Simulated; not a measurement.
Single run: Ba$_{3}$PbO

Input:

```yaml
crystal:
  lattice:
    - [5.541568, 0.0, 0.0]
    - [0.0, 5.541568, 0.0]
    - [0.0, 0.0, 5.541568]
  atoms:
    - { symbol: Pb, position: [0.5, 0.5, 0.5] }
    - { symbol: Ba, position: [0.5, 0.0, 0.0] }
    - { symbol: Ba, position: [0.0, 0.5, 0.0] }
    - { symbol: Ba, position: [0.0, 0.0, 0.5] }
    - { symbol: O, position: [0.0, 0.0, 0.0] }
  symmetry: { tolerance: 0.0003 }
kpoints:
  mp_grid: { grid: [3, 3, 3], shift: [0, 0, 0] }
magnetization:
  spin_polarized: false
scf:
  occupations: { method: gaussian, width: 0.0411 }
  max_iter: 80
hamiltonian:
  pseudopotentials: { kind: paw }
  xc: pbe
  hubbard: { sites: [{ species: Pb, l: f, u_eff: 4.0 }] }
basis:
  ecutwfc: 420
output:
  forces: true
  stress: true
  eigenvalues: true
```

The command:

```bash
dft run input.yaml --threads 1 --pin off --max-ram 2560MiB --backend cpu --events-out ev --progress --plain --runs-dir out
```

Origin of the cell: a database entry, scaled a little.

Output:

```
Error: inconsistent input (hamiltonian.hubbard.sites[].l, hamiltonian.hubbard.sites[].shell): hamiltonian.hubbard: the Pb pseudopotential carries no l=3 pseudo-atomic shell — pick an l its table provides
```

Problem. Why did it fail?

Solution. It holds a U on a shell that isn't there: `hamiltonian.hubbard` typed as { sites: [{ species: Pb, l: f, u_eff: 4.0 }] }. The program refused the input.

The run behind this (5 atoms in its input) lasted 0.18 s of wall time on one thread of Intel Xeon Platinum 8488C (Sapphire Rapids), with a peak memory of 0.099 GiB. The host was shared, so the time is rough. The program was a development build.
